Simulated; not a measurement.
**HfZn$_{2}$: checking dH/dP = V**

All numbers below come from DFT r2SCAN, scalar-relativistic, plane waves, PAW. Run with 500 eV cutoff, 8×8×8 k-mesh, Gaussian smearing of 0.10 eV, no spin polarisation.

The relaxed crystal:

```
Hf Zn
1.0
     0.00000    3.64159    3.64159
     3.64159    0.00000    3.64159
     3.64159    3.64159    0.00000
Hf Zn
2 4
Direct
  0.50000 0.50000 0.50000
  0.75000 0.75000 0.75000
  0.12500 0.12500 0.12500
  0.62500 0.12500 0.12500
  0.12500 0.12500 0.62500
  0.12500 0.62500 0.12500
```

Cell and atoms were relaxed at each target pressure within the start's symmetry (Fd-3m), at zero temperature; other phases can be more stable under pressure. H = E + PV with P the target; E is the free energy at the smearing used, whose derivative the pressure is, per atom and counted from zero pressure. The mesh named is that at zero pressure; some other pressures ran on another.

Spin–orbit coupling is left out, which can shift energies with elements as heavy as these.

| P (GPa) | V (Å³/atom) | E − E0 (meV) | H − H0 (meV) |
| --- | --- | --- | --- |
| 0 | 16.097 | 0.0 | 0.0 |
| 3 | 15.723 | 3.4 | 297.8 |
| 8 | 15.190 | 21.5 | 779.9 |
| 15 | 14.571 | 65.4 | 1429.6 |
| 30 | 13.560 | 202.4 | 2741.4 |
| 60 | 12.225 | 567.5 | 5145.5 |

**Question.** Thermodynamics gives dH/dP = V along a relaxed path. Integrate V over P by the trapezoid rule and compare with the computed enthalpies.

**Answer.** With 1 eV/Å³ = 160.22 GPa, each step adds the mean volume times ΔP / 160.22:
| P (GPa) | ∫V dP (meV) | H − H0 (meV) | difference (meV) |
| --- | --- | --- | --- |
| 3 | 297.9 | 297.8 | 0.1 |
| 8 | 780.3 | 779.9 | 0.3 |
| 15 | 1430.4 | 1429.6 | 0.8 |
| 30 | 2747.2 | 2741.4 | 5.9 |
| 60 | 5161.2 | 5145.5 | 15.7 |

V(P) curves upward, so the trapezoid rule runs high; integrating a smooth curve through the same points (P as a polynomial of degree 4 in ln V) puts that excess at about 13.6 meV at 60 GPa, against the 15.7 meV found. What is left comes from the shape of V(P) between points this far apart, and from the mesh, the smearing and the stress tolerance.

**Question.** At 60 GPa, how much of the enthalpy change is stored energy and how much is the PV term?

**Answer.** E rises by 567 meV/atom and PV is 60 × 12.225 / 160.22 = 4578 meV/atom, so PV makes 89 % of ΔH. So between rival structures at high pressure a small difference in volume can outweigh the difference in energy: 1 % of this volume is worth 45.8 meV/atom at this pressure.

**Question.** What bulk modulus do the lowest pressures give?

**Answer.** From the pressures that the runs reached, -2.94 GPa (16.508 Å³) and 3.00 GPa (15.723 Å³), B = −ΔP/Δln V = 5.94 / 0.0487 = 122 GPa, a mean over that range.

Cost: 7 of the runs behind this (inputs of 6 atoms) took 61 s to 3 min of wall time each (median 91 s), on one thread of Arm Neoverse V1 or Intel Xeon Platinum 8488C (Sapphire Rapids). Of these: r2SCAN cell relaxation, 61 s. Launch command: `dft run input.yaml --threads 1 --pin off --max-ram 2560MiB --backend cpu --events-out ev --progress --plain --runs-dir out`. The hosts were shared, so the times are rough. The program was a development build.
